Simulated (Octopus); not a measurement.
# CdO (Monteponite) (Fm-3m) in Octopus: equation of state

How stiff is CdO (Monteponite) in PBE, and what volume does it want? The cell is scaled to several volumes.

Program: Octopus 16.4. These are calculated values, not measurements. Logs are shortened: lines on timing, memory, paths and dates and some standing lists are left out, and cuts for length are marked.

**1. The structure**

It takes space group Fm-3m (No. 225, cubic). Conventional cell: a = 4.699 Å, b = 4.699 Å, c = 4.699 Å, α = 90.00°, β = 90.00°, γ = 90.00°. Cd (site symmetry m-3m) is surrounded by 6 O at 2.35 Å. Around O (site symmetry m-3m) lie 6 Cd at 2.35 Å.

**2. Equation of state, PBE, 12.97 Å³/atom**

The input, inp:

```
CalculationMode = gs
UnitsOutput = eV_Angstrom
PeriodicDimensions = 3
ExperimentalFeatures = yes
PseudopotentialSet = pseudodojo_pbe
%LatticeParameters
 1*angstrom | 1*angstrom | 1*angstrom
%
%LatticeVectors
 0 | 2.3495 | 2.3495
 2.3495 | 0 | 2.3495
 2.3495 | 2.3495 | 0
%
%ReducedCoordinates
 "Cd" | 0 | 0 | 0
 "O" | 0.5 | 0.5 | 0.5
%
%Spacing
 0.11866767*angstrom | 0.11866767*angstrom | 0.11866767*angstrom
%
DerivativesOrder = 8
%KPointsGrid
 10 | 10 | 10
%
KPointsUseSymmetries = yes
XCFunctional = gga_x_pbe + gga_c_pbe
SmearingFunction = fermi_dirac
Smearing = 0.05*eV
ExtraStates = 6
Eigensolver = chebyshev_filter
ConvRelDens = 3e-7
MaximumIter = 120
```

Potentials or basis: pseudodojo_pbe (PseudoDojo 0.5, PBE).

On the command line:

```bash
$ OMP_NUM_THREADS=1 octopus > out.log
```

out.log:

```text
Running octopus

[... 17 lines left out ...]

****************************** Species *******************************
  Species 'Cd'
    type             : pseudopotential
    file             : 'Cd.upf'
    file format      : UPF2
    valence charge   : 20.0
    atomic number    :  48
    form on file     : kleinman-bylander
    lmax             : 2
    llocal           : -1
    projectors per l : 2
    total projectors : 6
    application form : kleinman-bylander
    orbitals         : 10
    bound orbitals   : 10

  Species 'O'
    type             : pseudopotential
    file             : 'O.upf'
    file format      : UPF2
    valence charge   : 6.0
    atomic number    :   8
    form on file     : kleinman-bylander
    lmax             : 2
    llocal           : -1
    projectors per l : 2
    total projectors : 6
    application form : kleinman-bylander
    orbitals         :  4
    bound orbitals   :  4

**********************************************************************

***************************** Symmetries *****************************
Space group No.  225
International: Fm-3m
Schoenflies: Oh^5
Info: The system has    48 symmorphic symmetries that can be used.
  Index                Rotation matrix                      Fractional translations
    1 :     1   0   0     0   1   0     0   0   1      0.000000    0.000000    0.000000
    2 :    -1   0   0     0  -1   0     0   0  -1      0.000000    0.000000    0.000000
    3 :     1   0  -1     1   0   0     1  -1   0      0.000000    0.000000    0.000000
    4 :    -1   0   1    -1   0   0    -1   1   0      0.000000    0.000000    0.000000
    5 :     0   1  -1     1   0  -1     0   0  -1      0.000000    0.000000    0.000000
    6 :     0  -1   1    -1   0   1     0   0   1      0.000000    0.000000    0.000000
[... 40 lines left out ...]
   47 :     0   1  -1    -1   1   0     0   1   0      0.000000    0.000000    0.000000
   48 :     0  -1   1     1  -1   0     0  -1   0      0.000000    0.000000    0.000000
Info: The system also has     0 nonsymmorphic symmetries (not used for electrons).
**********************************************************************

Input: [CurvMethod = curv_affine]
Input: [DerivativesStencil = stencil_stargeneral]

****************************** Lattice *******************************
  Lattice Vectors [A]
    0.000000    2.349500    2.349500
    2.349500    0.000000    2.349500
    2.349500    2.349500    0.000000
  Cell volume =            25.9392 [A^3]
  Reciprocal-Lattice Vectors [A^-1]
   -1.337132    1.337132    1.337132
    1.337132   -1.337132    1.337132
    1.337132    1.337132   -1.337132
  Cell angles [degree]
    alpha =   60.000
    beta  =   60.000
    gamma =   60.000
**********************************************************************

Checking if the generated full k-point grid is symmetric

    47 k-points generated from parameters :
 ---------------------------------------------------
    n =   10   10   10

    s1  =  0.00  0.00  0.00

   index |      weight  |             coordinates              |
       1 |     0.001000 |    0.000000    0.000000    0.000000  |
       2 |     0.008000 |    0.100000    0.000000    0.000000  |
       3 |     0.006000 |    0.100000    0.100000    0.000000  |
       4 |     0.012000 |   -0.100000    0.100000    0.000000  |
       5 |     0.024000 |   -0.100000    0.100000    0.100000  |
       6 |     0.008000 |    0.200000    0.000000    0.000000  |
[... 39 lines left out ...]
      46 |     0.012000 |   -0.400000    0.500000    0.100000  |
      47 |     0.003000 |    0.500000    0.500000    0.000000  |

Input: [SmearingFunction = fermi_dirac]
Input: [SymmetrizeDensity = yes]

******************************* States *******************************
Total electronic charge  =       26.000
Number of states         =       19
States block-size        =        4
**********************************************************************
[... 5 lines left out ...]
Simulation Box:
[... 86 lines left out ...]
**   Required: 19. Available: 14. 5 orbitals will be randomized.

Info: Unnormalized total charge =     26.003390
Info: Renormalized total charge =     26.000000

** Warning:
**   Symmetrization discrepancy ratio (scalar) =  5.16147E-06

Info: Setting up Hamiltonian.
Info: Performing initial LCAO calculation with     14 orbitals.
Info: Getting Hamiltonian matrix elements.

Eigenvalues [eV]
 #st  Spin   Eigenvalue      Occupation
#k =       1, k = (  0.000000,  0.000000,  0.000000)
   1   --   -96.647275       2.000000
   2   --   -57.714064       2.000000
   3   --   -57.714064       2.000000
   4   --   -57.713766       2.000000
   5   --   -17.032749       2.000000
   6   --    -2.897136       2.000000
   7   --    -2.897136       2.000000
   8   --    -2.897037       2.000000
   9   --    -2.663640       2.000000
  10   --    -2.663640       2.000000
  11   --    -1.093363       2.000000
  12   --    -1.093363       2.000000
  13   --    -1.090475       2.000000
  14   --     2.298027       2.000000
#k =       2, k = (  0.100000,  0.000000,  0.000000)
   1   --   -96.596703       2.000000
   2   --   -57.699580       2.000000
   3   --   -57.699316       2.000000
   4   --   -57.600342       2.000000
   5   --   -16.922798       2.000000
   6   --    -2.715776       2.000000
   7   --    -2.715475       2.000000
   8   --    -2.508256       2.000000
   9   --    -2.427112       2.000000
  10   --    -2.427069       2.000000
  11   --    -1.093720       2.000000
  12   --    -0.692396       2.000000
  13   --    -0.690081       2.000000
  14   --     2.901798       2.000000
[... 45 further k-points ...]
Fermi energy =    10.144443 eV
Generating random wavefunctions for states       15 and above
Orthogonalizing wavefunctions.
Info: Ground-state restart information will be written to 'restart/gs'.
Info: SCF using complex wavefunctions.
Info: Starting SCF iteration.

** Warning:
**   Symmetrization discrepancy ratio (scalar) =  3.78774E-02

*********************** SCF CYCLE ITER #    1 ************************
 etot  = -5.22611524E+03 abs_ev   =  9.83E+01 rel_ev   =  1.61E-01
 ediff =        1.92E+02 abs_dens =  2.01E+00 rel_dens =  7.72E-02
Matrix vector products: 1175
Converged eigenvectors: 0

#  State  KPoint  Eigenvalue [eV]  Occupation    Error
      1       1      -96.648844    2.000000   ( 4.0E-07)
      1       2      -96.648745    2.000000   ( 2.1E-05)
      1       3      -96.648713    2.000000   ( 2.4E-05)
      1       4      -96.648594    2.000000   ( 2.8E-05)
      1       5      -96.648508    2.000000   ( 2.1E-05)
      1       6      -96.648487    2.000000   ( 2.6E-05)
      1      10      -96.648369    2.000000   ( 2.6E-05)
      1       7      -96.648315    2.000000   ( 2.5E-05)
[... 23 lines left out ...]
     19      12       27.880038    0.000000   ( 1.8E-01)
     19      38       27.933752    0.000000   ( 1.7E-01)
     19       4       28.170247    0.000000   ( 1.7E-01)
     19      21       28.368765    0.000000   ( 1.6E-01)
     19      14       29.120393    0.000000   ( 1.8E-01)
     19      42       29.438208    0.000000   ( 1.9E-01)
     19      26       29.484940    0.000000   ( 2.0E-01)
     19       1       29.519710    0.000000   ( 1.7E-01)

Density of states:

---------------------------------------------------%------------------
---------------------%-----------------------------%%-----------------
---------------------%-----------------------------%%-----------------
---------------------%-----------------------------%%-----------------
---------------------%-----------------------------%%-----------------
---------------------%-----------------------------%%-----------------
---------------------%-----------------------------%%%----------------
%--------------------%----------------------%------%%%----------------
%--------------------%----------------------%------%%%---%-%%%%-------
%--------------------%----------------------%-----%%%%--%%%%%%%%%%%%%-
                                                      ^

Fermi energy =     1.526339 eV

**********************************************************************

*********************** SCF CYCLE ITER #    2 ************************
 etot  = -5.22608551E+03 abs_ev   =  1.49E+00 rel_ev   =  2.45E-03
 ediff =        1.09E-03 abs_dens =  1.18E+00 rel_dens =  4.53E-02
Matrix vector products: 1175
Converged eigenvectors: 0
[... 163 lines left out ...]
*********************** SCF CYCLE ITER #   16 ************************
 etot  = -5.22094067E+03 abs_ev   =  1.27E-04 rel_ev   =  2.09E-07
 ediff =        6.46E-06 abs_dens =  1.43E-06 rel_dens =  5.49E-08
Matrix vector products: 1175
Converged eigenvectors: 0

#  State  KPoint  Eigenvalue [eV]  Occupation    Error
      1       1      -97.573038    2.000000   ( 4.2E-08)
      1       2      -97.572943    2.000000   ( 5.0E-08)
      1       3      -97.572911    2.000000   ( 5.0E-08)
      1       4      -97.572797    2.000000   ( 5.0E-08)
      1       5      -97.572714    2.000000   ( 4.9E-08)
      1       6      -97.572694    2.000000   ( 4.9E-08)
      1      10      -97.572580    2.000000   ( 4.9E-08)
      1       7      -97.572528    2.000000   ( 4.9E-08)
[... 23 lines left out ...]
     19      39       25.699330    0.000000   ( 5.0E-02)
     19      21       25.708122    0.000000   ( 6.1E-02)
     19      46       25.884939    0.000000   ( 3.6E-02)
     19      47       26.022036    0.000000   ( 5.6E-03)
     19      44       26.291866    0.000000   ( 1.4E-02)
     19      42       26.342896    0.000000   ( 1.5E-02)
     19      30       26.462436    0.000000   ( 1.7E-02)
     19      26       26.912519    0.000000   ( 3.2E-02)

Density of states:

----------------------------------------------------%-----------------
----------------------------------------------------%-----------------
----------------------------------------------------%-----------------
----------------------------------------------------%-----------------
----------------------%-----------------------------%-----------------
----------------------%-----------------------------%-----------------
----------------------%-----------------------------%-----------------
----------------------%-----------------------------%-%%--------------
%---------------------%-----------------------------%-%%-----%-%------
%---------------------%-----------------------%%----%-%%--%%%%%%%%%%%-
                                                        ^

Fermi energy =     3.054080 eV

**********************************************************************

Info: SCF converged in   16 iterations

** Warning:
**   Some of the states are not fully converged!

Info: Number of matrix-vector products:      18800
Info: Finished writing information to 'restart/gs'.

Octopus emitted 20 warnings.
```

Wall time 8 min (1 thread of Arm Neoverse V1, shared host); peak memory 1.2 GiB.

Results:

- Free energy: -5220.9411 eV
- Band gap on the k mesh: none (metal or under the smearing width)

(Continued in part 2 of 2.)
